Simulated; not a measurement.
The system is BaHCl.

```xyz
6
Lattice="4.4080 0.0000 0.0000 0.0000 4.4080 0.0000 0.0000 0.0000 7.2020" Properties=species:S:1:pos:R:3 pbc="T T T"
Ba    2.2040    0.0000    5.6536
Ba    0.0000    2.2040    1.5484
Cl    2.2040    0.0000    2.5207
Cl    0.0000    2.2040    4.6813
H     2.2040    2.2040    0.0000
H     0.0000    0.0000    0.0000
```

Base run:

```yaml
Program: an electronic-structure code
Functional: PBE0
Potentials_or_basis: built-in PAW
Cutoff: "420 eV (not typed: the program's choice for these potentials)"
k_mesh: 4 × 4 × 4
Occupations: fermi-dirac, width 0.05 eV
Spin: no spin polarisation
```

Its results: band gap on the k mesh 5.11 eV, direct; pressure 0.1 GPa; largest force 0.371 eV/Å.

Problem. The run is repeated on the same cell with these changes: functional from PBE0 to HSE06. What comes out?

Solution. Band gap on the k mesh 4.38 eV, direct; pressure 0.1 GPa; largest force 0.375 eV/Å.

Caveats: spin-orbit coupling is left out, which moves the levels of the heavy elements; the PAW data sets come from PBE, with cores solved anew for the run's functional, which leaves a small shift of forces and pressure; the thresholds are loose for stress.

Wall times with 6 atoms in the input: HSE06 band structure, 62 s; PBE0 band structure, 73 s. They ran on one NVIDIA H100 GPU, with 2 threads of AMD EPYC 7R13 (Zen 3). Each time covers all that its run computed. The hosts were shared with other jobs. The program was a development build.
